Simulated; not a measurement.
## Calculated quadrupolar parameters for Rb₃MgH₅

The cell is a computed structure from the Materials Project (it need not be an observed phase), taken as it stands.

```cif
data_Rb3MgH5
_symmetry_space_group_name_H-M 'I4/mcm'
_symmetry_Int_Tables_number 140
_cell_length_a 8.0247
_cell_length_b 8.0247
_cell_length_c 12.3238
_cell_angle_alpha 90.000
_cell_angle_beta 90.000
_cell_angle_gamma 90.000
loop_
_atom_site_label
_atom_site_type_symbol
_atom_site_symmetry_multiplicity
_atom_site_Wyckoff_symbol
_atom_site_fract_x
_atom_site_fract_y
_atom_site_fract_z
Rb1 Rb 8 h 0.6856 0.1856 0.0000
Rb5 Rb 4 a 0.0000 0.0000 0.2500
Mg Mg 4 b 0.5000 0.0000 0.2500
H9 H 16 l 0.6291 0.1291 0.3419
H17 H 4 c 0.0000 0.0000 0.5000
```

One atom of each set is listed; the run and its k-mesh use a cell of 18 atoms with edges of 8.38, 8.38, 8.38 Å.

The numbers come from a DFT calculation (r2SCAN, plane waves and PAW, scalar-relativistic, 500 eV cutoff, Γ-centred 5×5×5 k-points, Fermi–Dirac smearing 0.02 eV).

V_zz is the principal component of the electric field gradient with the largest magnitude, η = (V_xx − V_yy)/V_zz and C_Q = eQV_zz/h.

Rb-85: I = 5/2, Q = 276.0 mb; ²⁵Mg: I = 5/2, Q = 199.4 mb; H-2: I = 1, Q = 2.858 mb. Nuclear quadrupole moments: year-2017 set (Pyykkö).

| site | atoms | first shell | V_zz (10²¹ V/m²) | η | C_Q (MHz) |
| --- | --- | --- | --- | --- | --- |
| Rb1 | 4 | 8 H at 2.87–3.22 Å | -3.80 | 0.46 | -25.3 |
| Rb5 | 2 | 10 H at 3.08–3.35 Å | -2.85 | 0.00 | -19.0 |
| Mg | 2 | 4 H at 1.85 Å | -0.62 | 0.00 | -3.00 |
| H9 | 8 | 1 Mg at 1.85 Å; also 5 Rb at 2.87–3.35 Å | 0.47 | 0.03 | 0.033 |
| H17 | 2 | 6 Rb at 2.93–3.08 Å | -0.031 | 0.00 | -0.002 |

An axis of threefold or higher order runs through Rb5, Mg and H17, so V_zz lies along it and η is zero. At H9 V_zz points along its bond to Mg (within 1°).

Without spin–orbit coupling (the program notes it for Rb) the gradients can shift by some per cent, and by up to a factor of two, as the program warns.

Run time: the run behind this (18 atoms in its input) needed 61 s of wall time on one thread of Arm Neoverse V2. Launch command: `dft run input.yaml --threads 1 --pin off --max-ram 2560MiB --backend cpu --events-out ev --progress --plain --runs-dir out`. The host was shared, so the time is rough. The program was a development build.
